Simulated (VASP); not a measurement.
# MgSe (P6_3mc) in VASP: a series of runs

The runs below take MgSe through single point, with PBE.

Program: VASP 6.6.1. These are calculated values, not measurements. Logs are shortened: lines on timing, memory, paths and dates and some standing lists are left out, and cuts for length are marked.

## (1) The crystal as given

It takes space group P6_3mc (No. 186, hexagonal). The conventional cell has a = 4.221 Å, b = 4.221 Å, c = 6.817 Å, α = 90.00°, β = 90.00°, γ = 120.00°. Se (site symmetry 3m) has 4 Mg at 2.57 to 2.58 Å as nearest neighbours. Mg (site symmetry 3m) is surrounded by 4 Se at 2.57 to 2.58 Å.

The cell comes from a database or a generator and needn't be the stable form of this composition.

## (2) Single point, PBE

INCAR reads:

```
SYSTEM = MgSe
ADDGRID = .FALSE. ; ALGO = Normal
EDIFF = 1E-6 ; ENCUT = 200
GGA = PE ; ISIF = 2
ISMEAR = 0 ; LASPH = .TRUE.
LCHARG = .FALSE. ; LREAL = .FALSE.
LWAVE = .FALSE. ; NELM = 100
PREC = Accurate ; SIGMA = 0.05
```

KPOINTS reads:

```
k-points
0
G
  4 4 2
  0 0 0
```

POSCAR reads:

```
MgSe
1.0
    4.2214672133      0.0000000000      0.0000000000
   -2.1107336067      3.6558978480      0.0000000000
    0.0000000000      0.0000000000      6.8167178300
Se Mg
2 2
Direct
    0.3398470000      0.6634940000      0.3794540000
    0.6468560000      0.3328800000      0.8660730000
    0.3043360000      0.6573610000      1.0093390000
    0.6773910000      0.3425870000      0.4912820000
```

Potentials or basis: VASP PAW PBE potentials, release 64 (Se, Mg).

Started as:

```bash
cat potpaw_PBE.64/Se/POTCAR potpaw_PBE.64/Mg/POTCAR > POTCAR
mpirun -np 1 vasp_std > vasp.out
```

OUTCAR:

```text
SYSTEM = MgSe
   EDIFF = 1E-6
   ENCUT = 200
   GGA = PE
   ISIF = 2
   ISMEAR = 0
   LASPH = .TRUE.
   LREAL = .FALSE.
   NELM = 100
   PREC = Accurate

 Found     20 irreducible k-points:

 Following reciprocal coordinates:
            Coordinates               Weight
  0.000000  0.000000  0.000000      1.000000
  0.250000  0.000000  0.000000      2.000000
  0.000000  0.250000  0.000000      2.000000
 -0.250000  0.250000  0.000000      2.000000
  0.500000  0.000000  0.000000      1.000000
  0.000000  0.500000  0.000000      1.000000
   k-points           NKPTS =     20   k-points in BZ     NKDIM =     20   number of bands    NBANDS=     12
   number of dos      NEDOS =    301   number of ions     NIONS =      4
   total plane-waves  NPLWV =  12800
   dimension x,y,z NGX =    20 NGY =   20 NGZ =   32
   dimension x,y,z NGXF=    40 NGYF=   40 NGZF=   64
   ions per type =               2   2
   NGX,Y,Z   is equivalent  to a cutoff of   7.88,  7.88,  7.80 a.u.
   NGXF,Y,Z  is equivalent  to a cutoff of  15.75, 15.75, 15.61 a.u.
 SYSTEM =  MgSe
   PREC   = accura    normal or accurate (medium, high low for compatibility)
   ISTART =      0    job   : 0-new  1-cont  2-samecut
   ICHARG =      2    charge: 1-file 2-atom 10-const
   ISPIN  =      1    spin polarized calculation?
   LNONCOLLINEAR =      F non collinear calculations
   LSORBIT =      F    spin-orbit coupling
   LASPH  =      T    aspherical Exc in radial PAW
   ENCUT  =  200.0 eV  14.70 Ry    3.83 a.u.   4.87  4.87  7.86*2*pi/ulx,y,z
   NELM   =    100;   NELMIN=  2; NELMDL= -5     # of ELM steps
   EDIFF  = 0.1E-05   stopping-criterion for ELM
   LREAL  =      F    real-space projection
   EDIFFG = 0.1E-04   stopping-criterion for IOM
   NSW    =      0    number of steps for IOM
   IBRION =     -1    ionic relax: 0-MD 1-quasi-New 2-CG
   NFREE  =      0    steps in history (QN), initial steepest desc. (CG)
   ISIF   =      2    stress and relaxation
   ISYM   =      2    0-nonsym 1-usesym 2-fastsym
   POTIM  = 0.5000    time-step for ionic-motion
   TEBEG  =    0.0;   TEEND  =   0.0 temperature during run
   PSTRESS=    0.0 pullay stress
   NELECT =      16.0000    total number of electrons
   NUPDOWN=      -1.0000    fix difference up-down
   EMIN   =  10.00;   EMAX   =-10.00  energy-range for DOS
   EFERMI =   0.00;   METHOD = LEGACY
   ISMEAR =     0;   SIGMA  =   0.05  broadening in eV -4-tet -1-fermi 0-gaus
   EFERMI_NEDOS =   21; number of points for ismear=-14 and -15
   IALGO  =     38    algorithm
   IMIX   =      4    mixing-type and parameters
     AMIX     =   0.40;   BMIX     =  1.00
     AMIX_MAG =   1.60;   BMIX_MAG =  1.00
  volume/ion in A,a.u.               =      26.30       177.49
  Fermi-wavevector in a.u.,A,eV,Ry     =   0.873851  1.651338 10.389613  0.763615
  Thomas-Fermi vector in A             =   1.993299
   LORBIT       =      0    0 simple, 1 ext, 2 COOP (PROOUT), +10 PAW based schemes
   GGA     = PE    functional components
   LHFCALC =     F    Hartree Fock is set to
   AEXX    =    0.0000 exact exchange contribution
   IVDW    =     0    specifies the selected vdW correction
   LEPSILON=     F    determine dielectric tensor
   LRPA    =     F    only Hartree local field effects (RPA)
 non-spin polarized calculation
 Gauss-broadening in eV      SIGMA  =   0.05
  energy-cutoff  :      200.00
  volume of cell :      105.20
 maximum number of plane-waves:       687
   NGX =  9   NGY =  9   NGZ = 15

 number of electron      16.0000004 magnetization

 Free energy of the ion-electron system (eV)
  ---------------------------------------------------
  ext. energy  EPLUGINS =         0.00000000
  ---------------------------------------------------
  free energy    TOTEN  =       -14.94724733 eV

  energy without entropy =      -14.94724733  energy(sigma->0) =      -14.94724733

 E-fermi :   1.1069     XC(G=0):  -8.1722

 val. band max:        0.8773592585   @ k =   0.0000   0.0000   0.0000
 cond. band min:       3.3527211959   @ k =   0.0000   0.0000   0.0000
 fundamental gap:      2.4753619374
 Fermi energy:         1.1069155119

 k-point     1 :       0.0000    0.0000    0.0000
  band No.  band energies     occupation
      1     -11.0014      2.00000
      2     -10.2820      2.00000
      3      -2.5658      2.00000
      4       0.0979      2.00000
      5       0.2029      2.00000
      6       0.6938      2.00000
      7       0.7737      2.00000
      8       0.8774      2.00000
      9       3.3527      0.00000
     10       4.6978      0.00000
     11       7.4296      0.00000
     12       7.6107      0.00000

 k-point     2 :       0.2500    0.0000    0.0000
  band No.  band energies     occupation
      1     -10.7819      2.00000
      2     -10.1621      2.00000
      3      -2.1489      2.00000
      4      -1.3302      2.00000
      5      -0.6974      2.00000
      6      -0.2046      2.00000
      7       0.4388      2.00000
      8       0.6582      2.00000
      9       5.0007      0.00000
     10       5.5927      0.00000
     11       6.6320      0.00000
     12       7.4607      0.00000

 k-point     3 :       0.0000    0.2500    0.0000
  band No.  band energies     occupation
      1     -10.7826      2.00000
      2     -10.1655      2.00000
      3      -2.1397      2.00000
      4      -1.2621      2.00000
      5      -0.6544      2.00000
      6      -0.2587      2.00000
      7       0.4228      2.00000
      8       0.5871      2.00000
      9       4.9915      0.00000
     10       5.5587      0.00000
     11       6.7522      0.00000
     12       7.4330      0.00000

 k-point     4 :      -0.2500    0.2500    0.0000
  band No.  band energies     occupation
      1     -10.7779      2.00000
      2     -10.1683      2.00000
      3      -2.1298      2.00000
      4      -1.3041      2.00000
      5      -0.7029      2.00000
      6      -0.1931      2.00000
      7       0.3938      2.00000
      8       0.6153      2.00000
      9       5.0088      0.00000
     10       5.5862      0.00000
     11       6.9182      0.00000
     12       7.4159      0.00000

 k-point     5 :       0.5000    0.0000    0.0000
  band No.  band energies     occupation
      1     -10.5193      2.00000
      2     -10.0541      2.00000
      3      -2.4273      2.00000
      4      -1.6577      2.00000
      5      -1.2751      2.00000
      6      -0.5005      2.00000
      7      -0.1724      2.00000
      8       0.4471      2.00000
      9       4.9145      0.00000
     10       5.3661      0.00000
     11       5.7222      0.00000
     12       7.5366      0.00000

 k-point     6 :       0.0000    0.5000    0.0000
  band No.  band energies     occupation
      1     -10.5195      2.00000
      2     -10.0629      2.00000
      3      -2.3352      2.00000
      4      -1.6317      2.00000
      5      -1.2576      2.00000
      6      -0.5491      2.00000
      7      -0.2205      2.00000
      8       0.3826      2.00000
      9       4.8564      0.00000
     10       5.4103      0.00000
     11       5.8217      0.00000
     12       7.5097      0.00000

 [... further k-points ...]

------------------------ aborting loop because EDIFF is reached ----------------------------------------

  FORCE on cell =-STRESS in cart. coord.  units (eV):
  Direction    XX          YY          ZZ          XY          YZ          ZX
  --------------------------------------------------------------------------------------
  -------------------------------------------------------------------------------------
  Total        0.5513038     -0.1497941      0.7454478     -0.0930690     -0.0620363      0.1022341
  in kB        8.3959300     -2.2812484     11.3525915     -1.4173681     -0.9447641      1.5569467
  external PRESSURE =       5.8224244 kB  Pullay stress =       0.0000000 kB

 VOLUME and BASIS-vectors are now :
 -----------------------------------------------------------------------------
  energy-cutoff  :      200.00
  volume of cell :      105.20
      direct lattice vectors                 reciprocal lattice vectors
     4.221467213  0.000000000  0.000000000     0.236884464  0.136765309  0.000000000
    -2.110733607  3.655897848  0.000000000     0.000000000  0.273530619  0.000000000
     0.000000000  0.000000000  6.816717830     0.000000000  0.000000000  0.146698165

 POSITION                                       TOTAL-FORCE (eV/Angst)
 -----------------------------------------------------------------------------------
      0.03419      2.42567      2.58663        -0.097663      0.232469     -0.053143
      2.02806      1.21698      5.90378        -0.042132     -0.117080      0.498193
     -0.10277      2.40324      0.06366         0.100111      0.122097     -0.627057
      2.13647      1.25246      3.34893         0.039684     -0.237486      0.182006
 -----------------------------------------------------------------------------------
    total drift:                                0.000206      0.000080      0.001530

  FREE ENERGIE OF THE ION-ELECTRON SYSTEM (eV)
  ---------------------------------------------------
  free  energy   TOTEN  =       -14.9472473342 eV

  energy  without entropy=      -14.9472473342  energy(sigma->0) =      -14.94724733
```

Wall time 9.5 s (1 thread of Intel Xeon Platinum 8259CL at 2.50GHz (Skylake/Cascade Lake), shared host); peak memory 0.13 GiB.

The run converged, but a check on its numbers failed (symmetry, net force, bounds or a known fault of this set-up), so they aren't taken as properties of the crystal.

Caveat: the k mesh is coarse (spacing up to 0.46 Å⁻¹), so the values aren't converged; the cutoff lies under the usual one of these potentials, so the numbers hold a large basis-set error.

## (3) Single point, PBE

INCAR: that of step 2 with these lines changed.

```diff
@@ -2,3 +2,3 @@
 ADDGRID = .FALSE. ; ALGO = Normal
-EDIFF = 1E-6 ; ENCUT = 200
+EDIFF = 1E-6 ; ENCUT = 300
 GGA = PE ; ISIF = 2
```

KPOINTS reads:

```
k-points
0
G
  3 3 2
  0 0 0
```

POSCAR reads:

```
MgSe
1.0
    4.2214672133      0.0000000000      0.0000000000
   -2.1107336067      3.6558978480      0.0000000000
    0.0000000000      0.0000000000      6.8167178300
Se Mg
2 2
Direct
    0.3333333333      0.6666666667      0.3766877600
    0.6666666667      0.3333333333      0.8766877600
    0.3333333333      0.6666666667      0.9983122400
    0.6666666667      0.3333333333      0.4983122400
```

Potentials or basis: VASP PAW PBE potentials, release 64 (Se, Mg).

Started as:

```bash
cat potpaw_PBE.64/Se/POTCAR potpaw_PBE.64/Mg/POTCAR > POTCAR
mpirun -np 1 vasp_std > vasp.out
```

OUTCAR:

```text
SYSTEM = MgSe
   EDIFF = 1E-6
   ENCUT = 300
   GGA = PE
   ISIF = 2
   ISMEAR = 0
   LASPH = .TRUE.
   LREAL = .FALSE.
   NELM = 100
   PREC = Accurate

 Found      6 irreducible k-points:

 Following reciprocal coordinates:
            Coordinates               Weight
  0.000000  0.000000  0.000000      1.000000
  0.333333  0.000000  0.000000      6.000000
  0.333333  0.333333  0.000000      2.000000
  0.000000  0.000000  0.500000      1.000000
  0.333333  0.000000  0.500000      6.000000
  0.333333  0.333333  0.500000      2.000000
   k-points           NKPTS =      6   k-points in BZ     NKDIM =      6   number of bands    NBANDS=     12
   number of dos      NEDOS =    301   number of ions     NIONS =      4
   total plane-waves  NPLWV =  23040
   dimension x,y,z NGX =    24 NGY =   24 NGZ =   40
   dimension x,y,z NGXF=    48 NGYF=   48 NGZF=   80
   ions per type =               2   2
   NGX,Y,Z   is equivalent  to a cutoff of   9.45,  9.45,  9.76 a.u.
   NGXF,Y,Z  is equivalent  to a cutoff of  18.90, 18.90, 19.51 a.u.
 SYSTEM =  MgSe
   PREC   = accura    normal or accurate (medium, high low for compatibility)
   ISTART =      0    job   : 0-new  1-cont  2-samecut
[... 74 lines left out ...]
      9       3.4067      0.00000
     10       4.6649      0.00000
     11       7.5361      0.00000
     12       7.5361      0.00000
[... 61 lines left out ...]
 k-point     6 :       0.3333    0.3333    0.5000
  band No.  band energies     occupation
      1     -10.2036      2.00000
      2     -10.2036      2.00000
      3      -2.1041      2.00000
      4      -2.1041      2.00000
      5      -1.2096      2.00000
      6      -1.2096      2.00000
      7       0.1975      2.00000
      8       0.1975      2.00000
      9       5.7612      0.00000
     10       5.7612      0.00000
     11       6.7395      0.00000
     12       6.7395      0.00000

------------------------ aborting loop because EDIFF is reached ----------------------------------------

  FORCE on cell =-STRESS in cart. coord.  units (eV):
  Direction    XX          YY          ZZ          XY          YZ          ZX
  --------------------------------------------------------------------------------------
  -------------------------------------------------------------------------------------
  Total        1.0487811      1.0487811      0.5089868     -0.0000000      0.0000000      0.0000000
  in kB       15.9721225     15.9721225      7.7514736     -0.0000000      0.0000000      0.0000000
  external PRESSURE =      13.2319062 kB  Pullay stress =       0.0000000 kB

 VOLUME and BASIS-vectors are now :
 -----------------------------------------------------------------------------
  energy-cutoff  :      300.00
  volume of cell :      105.20
      direct lattice vectors                 reciprocal lattice vectors
     4.221467213  0.000000000  0.000000000     0.236884464  0.136765309  0.000000000
    -2.110733607  3.655897848  0.000000000     0.000000000  0.273530619  0.000000000
     0.000000000  0.000000000  6.816717830     0.000000000  0.000000000  0.146698165

 POSITION                                       TOTAL-FORCE (eV/Angst)
 -----------------------------------------------------------------------------------
     -0.00000      2.43727      2.56777         0.000000      0.000000      0.016911
      2.11073      1.21863      5.97613        -0.000000      0.000000      0.016911
     -0.00000      2.43727      6.80521        -0.000000      0.000000     -0.016911
      2.11073      1.21863      3.39685         0.000000     -0.000000     -0.016911
 -----------------------------------------------------------------------------------
    total drift:                               -0.000000     -0.000000     -0.000393

  FREE ENERGIE OF THE ION-ELECTRON SYSTEM (eV)
  ---------------------------------------------------
  free  energy   TOTEN  =       -14.9337010626 eV

  energy  without entropy=      -14.9337010626  energy(sigma->0) =      -14.93370106
```

OSZICAR:

```text
N       E                     dE             d eps       ncg     rms          rms(c)
DAV:   1     0.528407392308E+02    0.52841E+02   -0.44251E+03   144   0.679E+02
DAV:   2    -0.113456899196E+02   -0.64186E+02   -0.60152E+02   204   0.141E+02
DAV:   3    -0.156171939134E+02   -0.42715E+01   -0.42606E+01   180   0.399E+01
DAV:   4    -0.156623305291E+02   -0.45137E-01   -0.45127E-01   176   0.497E+00
DAV:   5    -0.156628644635E+02   -0.53393E-03   -0.53361E-03   176   0.545E-01    0.429E+00
DAV:   6    -0.149940615302E+02    0.66880E+00   -0.12085E+00   152   0.542E+00    0.272E+00
DAV:   7    -0.149203075868E+02    0.73754E-01   -0.46228E-01   160   0.346E+00    0.139E+00
DAV:   8    -0.149330079390E+02   -0.12700E-01   -0.17875E-02   168   0.985E-01    0.262E-01
DAV:   9    -0.149330101140E+02   -0.21750E-05   -0.25022E-04   176   0.114E-01    0.181E-01
DAV:  10    -0.149337783222E+02   -0.76821E-03   -0.20139E-03   152   0.263E-01    0.101E-01
DAV:  11    -0.149336977624E+02    0.80560E-04   -0.19587E-04   176   0.715E-02    0.330E-02
DAV:  12    -0.149337004356E+02   -0.26732E-05   -0.43340E-05   164   0.358E-02    0.854E-03
DAV:  13    -0.149337010626E+02   -0.62700E-06   -0.16162E-06   172   0.787E-03
   1 F= -.14933701E+02 E0= -.14933701E+02  d E =-.144186E-14
```

Run time: 7.5 s. Hardware: 1 thread of Intel Xeon Platinum 8259CL at 2.50GHz (Skylake/Cascade Lake), shared host; peak memory 0.15 GiB.

These settings aren't checked as converged: the numbers below hold their error.

Results:

- Free energy: -14.9337 eV
- Pressure: 1.3 GPa
- Largest force: 0.017 eV/Å
- Band gap on the k mesh: 2.65 eV, direct

Caveat: the k mesh is coarse (spacing up to 0.57 Å⁻¹), so the values aren't converged.

## (4) Single point, PBE

INCAR is that of step 3.

KPOINTS is that of step 3.

POSCAR reads:

```
MgSe
1.0
    4.2214672133      0.0000000000      0.0000000000
   -2.1107336067      3.6558978480      0.0000000000
    0.0000000000      0.0000000000      6.8167178300
Se Mg
2 2
Direct
    0.3398470000      0.6634940000      0.3794540000
    0.6468560000      0.3328800000      0.8660730000
    0.3043360000      0.6573610000      1.0093390000
    0.6773910000      0.3425870000      0.4912820000
```

Started as:

```bash
cat potpaw_PBE.64/Se/POTCAR potpaw_PBE.64/Mg/POTCAR > POTCAR
mpirun -np 1 vasp_std > vasp.out
```

It took 8.3 s on 1 thread of Intel Xeon Platinum 8259CL at 2.50GHz (Skylake/Cascade Lake), shared host; peak memory 0.14 GiB.

The run converged, but some of its settings lie outside the range that counts as converged, so its numbers aren't taken as properties of the crystal.

What came out:

| Item | Value |
| --- | --- |
| Free energy | -14.8748 eV |
| Pressure | 1.4 GPa |
| Largest force | 0.650 eV/Å |
| Band gap on the k mesh | 2.47 eV, direct |

Caveat: the k mesh is coarse (spacing up to 0.57 Å⁻¹), so the values aren't converged.

## (5) Single point, PBE

INCAR: that of step 4 with these lines changed.

```diff
@@ -2,3 +2,3 @@
 ADDGRID = .FALSE. ; ALGO = Normal
-EDIFF = 1E-6 ; ENCUT = 300
+EDIFF = 1E-6 ; ENCUT = 600
 GGA = PE ; ISIF = 2
```

KPOINTS reads:

```
k-points
0
G
  2 2 2
  0 0 0
```

POSCAR reads:

```
MgSe
1.0
    4.2214672133      0.0000000000      0.0000000000
   -2.1107336067      3.6558978480      0.0000000000
    0.0000000000      0.0000000000      6.8167178300
Se Mg
2 2
Direct
    0.3333333333      0.6666666667      0.3766877600
    0.6666666667      0.3333333333      0.8766877600
    0.3333333333      0.6666666667      0.9983122400
    0.6666666667      0.3333333333      0.4983122400
```

Started as:

```bash
cat potpaw_PBE.64/Se/POTCAR potpaw_PBE.64/Mg/POTCAR > POTCAR
mpirun -np 1 vasp_std > vasp.out
```

Run time: 14 s. Hardware: 1 thread of Intel Xeon Platinum 8259CL at 2.50GHz (Skylake/Cascade Lake), shared host; peak memory 0.23 GiB.

These settings aren't checked as converged: the numbers below hold their error.

Results:

```
Free energy            : -14.2613 eV
Pressure               : 2.5 GPa
Largest force          : 0.040 eV/Å
Band gap on the k mesh : 2.61 eV, direct
```

Caveat: the k mesh is coarse (spacing up to 0.86 Å⁻¹), so the values aren't converged.

## (6) For comparison

An earlier run on the cell as given: functional PBE; potentials or basis VASP PAW PBE potentials, release 64 (Se, Mg); cutoff 520 eV; k mesh 7 × 7 × 4; occupations fermi-dirac, width 0.05 eV; no spin polarisation.

- Pressure: 1.1 GPa
- Largest force: 0.010 eV/Å
- Band gap on the k mesh: 2.66 eV, direct
